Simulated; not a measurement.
## TiPd: the effect of functional

TiPd:

```xyz
2
Lattice="3.1800 0.0000 0.0000 0.0000 3.1800 0.0000 0.0000 0.0000 3.1800" Properties=species:S:1:pos:R:3 pbc="T T T"
Pd    0.0000    0.0000    0.0000
Ti    1.5900    1.5900    1.5900
```

Alike in all runs:

| Property | Result |
| --- | --- |
| Program | unnamed code |
| Task | band structure |
| Potentials or basis | all-electron LAPW, scalar-relativistic |
| Cutoff | 253 eV (chosen from the basis error) |
| Basis error allowed | 0.001 eV/atom |
| k mesh | 8 × 8 × 8 |
| Occupations | fermi-dirac, width 0.05 eV |
| Spin | no spin polarisation |

| functional | pressure (GPa) |
| --- | --- |
| PBEsol | -6.9 |
| LDA | ? |
| r2SCAN | -3.5 |

What does the run with functional LDA give?

Pressure -11.5 GPa.

Timing: 3 timed runs behind this (inputs of 2 atoms) took 15 to 20 s of wall time each, on one thread of Arm Neoverse V1. The hosts were shared, so the times are rough. The program was a development build.
